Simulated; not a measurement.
# V2O3 (R-3c): which magnetic order lies lowest

Which of a few magnetic orders of V2O3 (R-3c) is lowest at one geometry?

Program: an electronic-structure code. Level of theory: DFT r²SCAN, scalar-relativistic, plane waves, PAW. These are calculated values, not measurements.

## Step 1: Starting point

The structure is trigonal, space group R-3c (No. 167). The conventional cell has a = 4.972 Å, b = 4.972 Å, c = 14.017 Å, α = 90.00°, β = 90.00°, γ = 120.00°. Around V (site symmetry 3) lie 6 O at 1.97 to 2.07 Å. Around O (site symmetry 2) lie 4 V at 1.97 to 2.07 Å.

Structure file:

```
CELL_PARAMETERS angstrom
2.48619 1.43540 4.67234
-2.48619 1.43540 4.67234
0.00000 -2.87081 4.67234
ATOMIC_POSITIONS crystal
V 0.34750 0.34750 0.34750
V 0.15250 0.15250 0.15250
V 0.65250 0.65250 0.65250
V 0.84750 0.84750 0.84750
O 0.56147 0.93853 0.25000
O 0.25000 0.56147 0.93853
O 0.93853 0.25000 0.56147
O 0.43853 0.06147 0.75000
O 0.75000 0.43853 0.06147
O 0.06147 0.75000 0.43853
```

An earlier run at r²SCAN left this cell at 10.004 Å³/atom and 0.07 GPa (6×6×6 mesh).

## Step 2: Antiferromagnetic, in the cell as typed

The input, input.yaml:

```yaml
crystal:
  lattice:
    - [2.4861903495, 1.4354026675, 4.6723355882]
    - [-2.4861903495, 1.4354026675, 4.6723355882]
    - [0.0, -2.8708053351, 4.6723355882]
  atoms:
    - { symbol: V, position: [0.3475006956, 0.3475006956, 0.3475006956], spin: 2.0 }
    - { symbol: V, position: [0.1524993044, 0.1524993044, 0.1524993044], spin: -2.0 }
    - { symbol: V, position: [0.6524993044, 0.6524993044, 0.6524993044], spin: -2.0 }
    - { symbol: V, position: [0.8475006956, 0.8475006956, 0.8475006956], spin: 2.0 }
    - { symbol: O, position: [0.561465417, 0.938534583, 0.25] }
    - { symbol: O, position: [0.25, 0.561465417, 0.938534583] }
    - { symbol: O, position: [0.938534583, 0.25, 0.561465417] }
    - { symbol: O, position: [0.438534583, 0.061465417, 0.75] }
    - { symbol: O, position: [0.75, 0.438534583, 0.061465417] }
    - { symbol: O, position: [0.061465417, 0.75, 0.438534583] }
basis:
  ecutwfc: 500
  ecutrho_ratio: 4
kpoints:
  mp_grid: { grid: [6, 6, 6] }
hamiltonian:
  xc: r2scan
scf:
  occupations: { method: gaussian, width: 0.05 }
  lower_state_search: "off"
output:
  forces: true
  stress: true
  eigenvalues: true
  populations: true
magnetization:
  spin_polarized: true
```

Run with:

```sh
dft run input.yaml --threads 4 --pin off --max-ram 10240MiB --backend cpu --events-out ev --progress --plain --runs-dir out
```

The program printed:

```text
Warning: RAYON_NUM_THREADS=4 ignored (pool sized by the plan → 4); use --threads N
Engine: dft, aarch64-unknown-linux-gnu
Pseudopotentials: kind: paw
Pseudopotential: V, paw, valence charge 13, recommended cutoff 500 eV (meta_gga), V.paw
Pseudopotential: O, paw, valence charge 6, recommended cutoff 500 eV (meta_gga), O.paw
Functional definition: r2SCAN
  parameter k0 = 0.174
  parameter k1 = 0.065
  parameter a1 = 4.9479
  exchange = r2scan_x(k0 = k0, k1 = k1, a1 = a1)
  correlation = r2scan_c
Crystal: 10 atoms, lattice volume = 100.045 Å³
Basis set: ecut = 500 eV, 2537 PW (Γ), exchange–correlation on 160×160×160 points (64 copies of the dense FFT grid, shifted against one another)
Bands: 58, of which v1, the nominal top of the filled ones, is band 44 counted from 1 (43 counted from 0)
Symmetry: 6 space group operations
Space group: R3c (ITA 161), of the structure as read, at distance tolerance 4.6e-5 Å
Magnetic group: BNS 167.105 (UNI 1335), of the structure as read, at distance tolerance 4.6e-5 Å
k-points: 32 of 216 (time reversal used)
Non-local potential: V, projectors of the file, l = 0: 3, l = 1: 2, l = 2: 3, l = 3: 1
Non-local potential: O, projectors of the file, l = 0: 2, l = 1: 2, l = 2: 1
PAW form: soft (Blöchl's): semilocal exchange-correlation on the pseudo side does not see the compensation charge
PAW frozen core: V, regenerated for the run's functional (the file was generated under x = pbe(κ = 0.804, μ = 0.2195149727645171), c = pbe(β = 0.06672455060314922))
PAW frozen core: O, regenerated for the run's functional (the file was generated under x = pbe(κ = 0.804, μ = 0.2195149727645171), c = pbe(β = 0.06672455060314922))
PAW one-centre angular grid: V, 590 points (default); XC on 160 Gauss nodes
PAW one-centre angular grid: O, 302 points (default); XC on 160 Gauss nodes
Initial density: superposition of atomic densities (chi_scale 0.1, normalization cell, long waves kept (reshape's long-wave potential 0.00 eV rms))
Starting moments: Σ|m| = 8 μB on 4 of 10 sites
Starting magnetic order: antiferromagnet; an inversion exchanges its spin sublattices: spin-degenerate at every k-point
Initial wavefunctions: pseudopotential atomic-orbital guess
Functional: x = r2scan, c = r2scan; τ floored in thin density (d = 2e-4 eV/Å³)
SCF iter   1: F=-15086.926305 eV  HF=-15088.088633 eV  |F-HF|=1.16e0  |Δ(HF+E_count)|=         —  Δρ=4.55e-2 (↑4.55e-2 ↓4.55e-2)  dr2=5.55e0  dr2_τ=1.77e-1  dr2_m=5.37e-1  M=-0.000 μB ∫|m|=7.349 μB  β_m=0.30  ethr=3.10e-3  ⟨swp⟩=6.0  Hψ=12474  notcnv=0  defer=77
preconditioner: auto → Kerker (q_TF=auto, 2.671 Å⁻¹)  [metal: Δε(μ)=0.010 eV  Ē_g=9.709 eV  σ=0.050 eV  W_gap=0.12  n_scr=26 (ndim 8)  ℏωp=27.8 eV  f_vac=0.000  D(μ)=9.24/eV (n_scr^D=120)]
spin=Collinear: Kerker preconditioning applied to the charge; magnetization (m = ρ↑ − ρ↓) channel mixes plain (no charge-response kernel on spin).
SCF iter   2: F=-15089.552147 eV  HF=-15088.922760 eV  |F-HF|=6.29e-1  |Δ(HF+E_count)|=   8.34e-1  Δρ=3.07e-2 (↑3.07e-2 ↓3.07e-2)  dr2=1.99e0  dr2_τ=4.64e-2  dr2_m=3.85e-1  M=0.000 μB ∫|m|=7.246 μB  β_m=0.30  ethr=3.10e-3  ⟨swp⟩=2.1  Hψ=5661  notcnv=0  defer=268  κ⁻¹=1.0e0(r=1)
SCF iter   3: F=-15090.016690 eV  HF=-15089.563321 eV  |F-HF|=4.53e-1  |Δ(HF+E_count)|=   6.41e-1  Δρ=2.29e-2 (↑2.29e-2 ↓2.29e-2)  dr2=9.76e-1  dr2_τ=2.19e-2  dr2_m=2.56e-1  M=-0.000 μB ∫|m|=7.221 μB  β_m=0.30  ethr=2.26e-3  ⟨swp⟩=2.0  Hψ=4270  notcnv=0  defer=268  κ⁻¹=4.3e-2(r=2)
SCF iter   4: F=-15090.247044 eV  HF=-15089.900668 eV  |F-HF|=3.46e-1  |Δ(HF+E_count)|=   3.37e-1  Δρ=1.45e-2 (↑1.45e-2 ↓1.45e-2)  dr2=1.16e-1  dr2_τ=9.92e-3  dr2_m=1.62e-1  M=0.001 μB ∫|m|=7.167 μB  β_m=0.30  ethr=1.11e-3  ⟨swp⟩=2.9  Hψ=6496  notcnv=0  defer=276  κ⁻¹=9.5e-4(r=3)
SCF iter   5: F=-15090.322493 eV  HF=-15090.103332 eV  |F-HF|=2.19e-1  |Δ(HF+E_count)|=   2.03e-1  Δρ=1.11e-2 (↑1.11e-2 ↓1.11e-2)  dr2=3.91e-2  dr2_τ=4.60e-3  dr2_m=1.03e-1  M=-0.002 μB ∫|m|=7.191 μB  β_m=1.00  ethr=1.32e-4  ⟨swp⟩=3.0  Hψ=7768  notcnv=0  defer=314  κ⁻¹=8.7e-4(r=4)
SCF iter   6: F=-15090.413690 eV  HF=-15090.319483 eV  |F-HF|=9.42e-2  |Δ(HF+E_count)|=   2.16e-1  Δρ=5.70e-3 (↑5.70e-3 ↓5.68e-3)  dr2=2.51e-2  dr2_τ=1.08e-3  dr2_m=1.48e-2  M=0.001 μB ∫|m|=7.276 μB  β_m=1.00  ethr=4.44e-5  ⟨swp⟩=2.3  Hψ=7088  notcnv=0  defer=314  κ⁻¹=9.9e-5(r=5)
SCF iter   7: F=-15090.453903 eV  HF=-15090.368800 eV  |F-HF|=8.51e-2  |Δ(HF+E_count)|=   4.93e-2  Δρ=3.36e-3 (↑3.31e-3 ↓3.36e-3)  dr2=1.02e-2  dr2_τ=2.95e-4  dr2_m=4.23e-3  M=-0.008 μB ∫|m|=7.275 μB  β_m=0.30  ethr=2.85e-5  ⟨swp⟩=2.0  Hψ=7134  notcnv=0  defer=316  κ⁻¹=6.8e-5(r=6)
SCF iter   8: F=-15090.469990 eV  HF=-15090.413057 eV  |F-HF|=5.69e-2  |Δ(HF+E_count)|=   4.43e-2  Δρ=2.51e-3 (↑2.50e-3 ↓2.51e-3)  dr2=2.21e-3  dr2_τ=1.56e-4  dr2_m=4.42e-3  M=-0.001 μB ∫|m|=7.262 μB  β_m=0.30  ethr=1.16e-5  ⟨swp⟩=2.0  Hψ=6888  notcnv=0  defer=318
Mixer restart at iter 8: flushing history
spin-set hold released at iteration 8 (site moments contracting): the magnetisation degrees of freedom join the quasi-Newton model from the next iteration; the mixer history was flushed
SCF iter   9: F=-15090.482981 eV  HF=-15090.444148 eV  |F-HF|=3.88e-2  |Δ(HF+E_count)|=   3.11e-2  Δρ=2.81e-3 (↑2.81e-3 ↓2.81e-3)  dr2=3.08e-3  dr2_τ=1.50e-4  dr2_m=5.20e-3  M=-0.000 μB ∫|m|=7.260 μB  β_m=0.30  ethr=2.51e-6  ⟨swp⟩=2.0  Hψ=6306  notcnv=0  defer=318  κ⁻¹=1.0e0(r=1)
[... 1 line left out ...]
SCF iter  11: F=-15090.503310 eV  HF=-15090.484407 eV  |F-HF|=1.89e-2  |Δ(HF+E_count)|=   6.05e-2  Δρ=1.96e-3 (↑1.96e-3 ↓1.96e-3)  dr2=1.58e-3  dr2_τ=8.19e-5  dr2_m=2.42e-3  M=0.000 μB ∫|m|=7.250 μB  β_m=0.30  ethr=2.51e-6  ⟨swp⟩=2.0  Hψ=7162  notcnv=0  defer=326  κ⁻¹=6.7e-3(r=3)
SCF iter  12: F=-15090.518182 eV  HF=-15090.516627 eV  |F-HF|=1.56e-3  |Δ(HF+E_count)|=   3.22e-2  Δρ=1.26e-3 (↑1.26e-3 ↓1.25e-3)  dr2=9.89e-4  dr2_τ=6.13e-5  dr2_m=7.51e-4  M=0.000 μB ∫|m|=7.225 μB  β_m=0.30  ethr=1.80e-6  ⟨swp⟩=3.0  Hψ=8112  notcnv=0  defer=326  κ⁻¹=7.8e-4(r=4)
SCF iter  13: F=-15090.518397 eV  HF=-15090.517762 eV  |F-HF|=6.34e-4  |Δ(HF+E_count)|=   1.14e-3  Δρ=8.57e-4 (↑8.56e-4 ↓8.57e-4)  dr2=5.47e-4  dr2_τ=2.37e-5  dr2_m=2.83e-4  M=-0.000 μB ∫|m|=7.236 μB  β_m=0.30  ethr=1.12e-6  ⟨swp⟩=2.0  Hψ=7100  notcnv=0  defer=324  κ⁻¹=5.1e-4(r=5)
SCF iter  14: F=-15090.519007 eV  HF=-15090.518862 eV  |F-HF|=1.46e-4  |Δ(HF+E_count)|=   1.10e-3  Δρ=2.77e-4 (↑2.77e-4 ↓2.76e-4)  dr2=7.95e-5  dr2_τ=2.55e-6  dr2_m=2.00e-5  M=0.000 μB ∫|m|=7.232 μB  β_m=0.30  ethr=6.21e-7  ⟨swp⟩=2.0  Hψ=6446  notcnv=0  defer=324  κ⁻¹=4.8e-4(r=6)
SCF iter  15: F=-15090.519050 eV  HF=-15090.519010 eV  |F-HF|=4.01e-5  |Δ(HF+E_count)|=   1.48e-4  Δρ=8.46e-5 (↑8.46e-5 ↓8.38e-5)  dr2=9.73e-6  dr2_τ=3.44e-7  dr2_m=2.61e-6  M=0.000 μB ∫|m|=7.232 μB  β_m=0.30  ethr=9.03e-8  ⟨swp⟩=2.0  Hψ=6448  notcnv=0  defer=346  κ⁻¹=9.4e-5(r=7)
SCF iter  16: F=-15090.519065 eV  HF=-15090.519057 eV  |F-HF|=7.47e-6  |Δ(HF+E_count)|=   4.75e-5  Δρ=6.63e-5 (↑6.63e-5 ↓6.60e-5)  dr2=2.81e-6  dr2_τ=1.24e-7  dr2_m=2.02e-6  M=-0.000 μB ∫|m|=7.232 μB  β_m=0.30  ethr=1.11e-8  ⟨swp⟩=2.0  Hψ=6200  notcnv=0  defer=346  κ⁻¹=3.0e-5(r=8)
SCF iter  17: F=-15090.519061 eV  HF=-15090.519058 eV  |F-HF|=3.25e-6  |Δ(HF+E_count)|=   1.17e-6  Δρ=6.65e-5 (↑6.65e-5 ↓6.62e-5)  dr2=2.78e-6  dr2_τ=1.28e-7  dr2_m=2.05e-6  M=0.000 μB ∫|m|=7.232 μB  β_m=0.30  ethr=3.19e-9  ⟨swp⟩=2.0  Hψ=6205  notcnv=0  defer=346  κ⁻¹=3.3e-6(r=8)
SCF iter  18: F=-15090.519066 eV  HF=-15090.519066 eV  |F-HF|=1.24e-7  |Δ(HF+E_count)|=   7.83e-6  Δρ=2.16e-5 (↑2.16e-5 ↓2.15e-5)  dr2=4.17e-7  dr2_τ=1.64e-8  dr2_m=2.15e-7  M=0.000 μB ∫|m|=7.233 μB  β_m=0.30  ethr=3.16e-9  ⟨swp⟩=2.0  Hψ=6194  notcnv=0  defer=346  κ⁻¹=1.3e-6(r=8)
SCF iter  19: F=-15090.519066 eV  HF=-15090.519066 eV  |F-HF|=2.79e-7  |Δ(HF+E_count)|=   1.67e-8  Δρ=1.45e-5 (↑1.45e-5 ↓1.44e-5)  dr2=1.64e-7  dr2_τ=6.36e-9  dr2_m=9.21e-8  M=0.000 μB ∫|m|=7.233 μB  β_m=0.30  ethr=4.73e-10  ⟨swp⟩=2.0  Hψ=5556  notcnv=0  defer=346  κ⁻¹=4.4e-7(r=8)
SCF iter  20: F=-15090.519066 eV  HF=-15090.519066 eV  |F-HF|=3.14e-8  |Δ(HF+E_count)|=   3.02e-7  Δρ=2.82e-6 (↑2.82e-6 ↓2.79e-6)  dr2=1.02e-8  dr2_τ=3.91e-10  dr2_m=3.02e-9  M=0.000 μB ∫|m|=7.232 μB  ethr=1.14e-10  ⟨swp⟩=10.0  Hψ=13997  notcnv=0
SCF 1 converged in 20 iterations: F = -15090.519066 eV  dr2 = 1.02e-8
this state was not tested for a lower state beside it, because the mixer in use, unlike msr1, does not test its closes by its own steps (another_mixer; see scf.mixing.algorithm and scf.lower_state_search)
SCF converged after 20 iterations
Magnetization: 0.0000 μB (44.0000 up, 44.0000 down)
Absolute magnetization: 7.2375 μB (∫|ρ↑−ρ↓|, with the PAW one-centre terms)
Spin contamination: 3.6007 ħ² per cell (⟨S²⟩ above its minimum at these occupations)
Per-site moments (μB) at R_I (Å): [(1.3744941639842927, 0.8124420579418459), (-1.3744941195575369, 0.8124420579418463), (-1.3744941195575386, 0.8124420579418462), (1.3744941639842927, 0.8124420579418462), (6.464055634911332e-9, 0.8124420579418462), (6.464055573897911e-9, 0.8124420579418462), (6.464055883180252e-9, 0.8124420579418462), (6.464055669265724e-9, 0.8124420579418461), (6.4640558019169005e-9, 0.8124420579418461), (6.4640558642417105e-9, 0.8124420579418459)]
Free energy (F): -15090.519066 eV
Harris-Foulkes:  -15090.519066 eV  (|F-HF|=3.14e-8)
Internal energy: -15090.517722 eV  (E = F + TS)
E sigma→0 (E₀):  -15090.518394 eV
Entropy (-TS):   -0.001344 eV (-0.134 meV/atom)
Fermi energy:    12.561514 eV
--- Per-component energies (eV) ---
  E_band       = -828.252514
  E_kinetic    = 2400.719219
  E_local      = -6140.435168  (includes V_loc(G=0)·N_el)
  E_nonlocal   = 106.729555
  E_hartree    = 2562.811556
  E_xc         = -946.850252
  E_vxc        = -1368.532224  (∫ρ·V_xc dr)
  E_paw        = -5448.490363  (= ΣΔE_a)
  E_vpaw       = -1040.976681  (= ΣTr[D̂ρ^β])
  E_aug_tail   = 0.006864  (compensation charges beyond the density's cutoff)
  E_vtau       = 88.613214  (kinetic-family band-sum trace: ∫τ·v_τ [+ j·A + Jᵃ·Aᵃ] dr)
  E_ewald      = -7623.754365
  E_core_change = -1.254769  (= ΣΔE_core)
  E_smearing   = -0.001344  (= −TS)
  E_closure    = -0.000000  (closes the sum)
  Σ components = -15090.519066   (vs F -15090.519066, Δ=0.00e0)
--- Forces (eV/Å), atoms counted from 1 ---
  atom   1  V      0.00000000    -0.00000000     0.16808210
  atom   2  V      0.00000000     0.00000000    -0.16808217
  atom   3  V      0.00000000     0.00000000    -0.16808217
  atom   4  V     -0.00000000    -0.00000000     0.16808210
  atom   5  O     -0.16909376    -0.00000011    -0.00000002
  atom   6  O      0.08454698    -0.14643943    -0.00000002
  atom   7  O      0.08454678     0.14643954    -0.00000002
  atom   8  O      0.16909376    -0.00000011    -0.00000002
  atom   9  O     -0.08454678     0.14643954    -0.00000002
  atom  10  O     -0.08454698    -0.14643943    -0.00000002
  max |Σ_I F_I| component: 2.89e-7 eV/Å
--- Stress (GPa, compression-positive) ---
       -1.805862       0.000000       0.000000
        0.000000      -1.805862      -0.000000
        0.000000      -0.000000      -0.975714
  P = ⅓ Tr σ = -1.5291 GPa (-15.291 kbar)
--- Band table (eV; the first three rows and the last of 64) ---
  k-point 0 ↑: bands = ["-55.4380", "-55.4339", "-53.3687", "-53.3651", "-28.2751", "-28.2369", "-28.2369", "-28.2244", "-28.2042", "-28.2042", "-26.6240", "-26.5849", "-25.8945", "-25.8945", "-25.8533", "-25.8533", "-8.9759", "-7.6829", "-7.6829", "-7.4584", "-7.3509", "-7.3509", "4.7606", "5.5176", "5.5176", "5.8759", "6.0008", "6.0008", "6.6789", "6.6789", "6.8622", "6.9332", "6.9332", "7.4659", "8.2456", "8.5755", "8.5755", "9.2055", "9.3517", "9.3517", "11.7030", "11.7030", "12.3050", "12.5551", "12.5551", "13.4179", "14.7877", "14.8489", "14.8489", "15.1298", "15.1674", "15.1674", "15.5671", "15.5671", "16.2693", "16.2693", "17.1985", "17.1985"]
[... 3 lines left out ...]
--- Löwdin populations: 10 sites ---
  site symbol       q [e]    m [muB]
     0      V     11.7149     1.7721
     1      V     11.7149    -1.7721
     2      V     11.7149    -1.7721
     3      V     11.7149     1.7721
     4      O      6.8014     0.0000
     5      O      6.8014     0.0000
     6      O      6.8014     0.0000
     7      O      6.8014     0.0000
     8      O      6.8014     0.0000
     9      O      6.8014     0.0000
  spilling = 0.003776 (of n_electrons = 88.000000)
```

Wall time 39 s (4 threads of Arm Neoverse V2, shared host); peak memory 0.87 GiB.

Result: volume 10.004 Å³/atom, pressure -1.53 GPa, no gap, moments in the atoms' spheres V 1.37, -1.37 μB.

In this order, neighbours among magnetic atoms: 0 of 4 parallel, 6 of 9 parallel (shell by shell, nearest first).

[end of part 1 of 3]
